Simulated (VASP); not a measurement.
Crystal: VClO.

```xyz
6
Lattice="3.3000 0.0000 0.0000 0.0000 3.7800 0.0000 0.0000 0.0000 7.9100" Properties=species:S:1:pos:R:3 pbc="T T T"
V     0.0000    1.8900    0.9081
V     1.6500    0.0000    7.0019
Cl    1.6500    1.8900    2.5937
Cl    0.0000    0.0000    5.3163
O     1.6500    1.8900    7.5477
O     0.0000    0.0000    0.3623
```

Base run:

```yaml
Program: VASP 6.6.1
Functional: PBEsol
Potentials_or_basis: VASP PAW PBE potentials, release 64 (V_sv, Cl, O)
Cutoff: 520 eV
k_mesh: 7 × 6 × 3
Occupations: gaussian, width 0.05 eV
Spin: collinear spin, ferromagnetic start
Starting_moments: "[2.0, 2.0, 0.0, 0.0, 0.0, 0.0] μB"
Hubbard_terms: V d U = 3 eV
```

Its results: band gap on the k mesh 1.21 eV, indirect (least direct gap 1.27 eV); pressure 2.7 GPa; net moment 4.00 μB per cell; site moments V +1.90; Cl -0.01; O -0.01 μB; largest force 0.210 eV/Å.

**Question.** The run is repeated on the same cell with these changes: spin from collinear spin, ferromagnetic start to collinear spin, antiferromagnetic start; moments at the start from [2.0, 2.0, 0.0, 0.0, 0.0, 0.0] to [2.0, -2.0, 0.0, 0.0, 0.0, 0.0]. What comes out?

**Answer.** Band gap on the k mesh 1.26 eV, indirect (least direct gap 1.30 eV); pressure 2.7 GPa; net moment 0.00 μB per cell; site moments V +1.86, -1.86; Cl -0.01, +0.01; O +0.01, -0.01 μB; largest force 0.200 eV/Å.

Caveats: the PAW data sets were made with another functional, which shifts forces and pressure a little; an odd mesh through Γ misses points on the zone boundary, where band edges often lie.

Of two timed runs behind this (PBEsol+U single point; inputs of 6 atoms), the shorter took 3.2 min of wall time and the longer 4.6 min, on one MPI rank of Intel Xeon Platinum 8488C (Sapphire Rapids). Launch command: `mpirun -np 1 vasp_std > vasp.out`. The hosts were shared with other jobs.
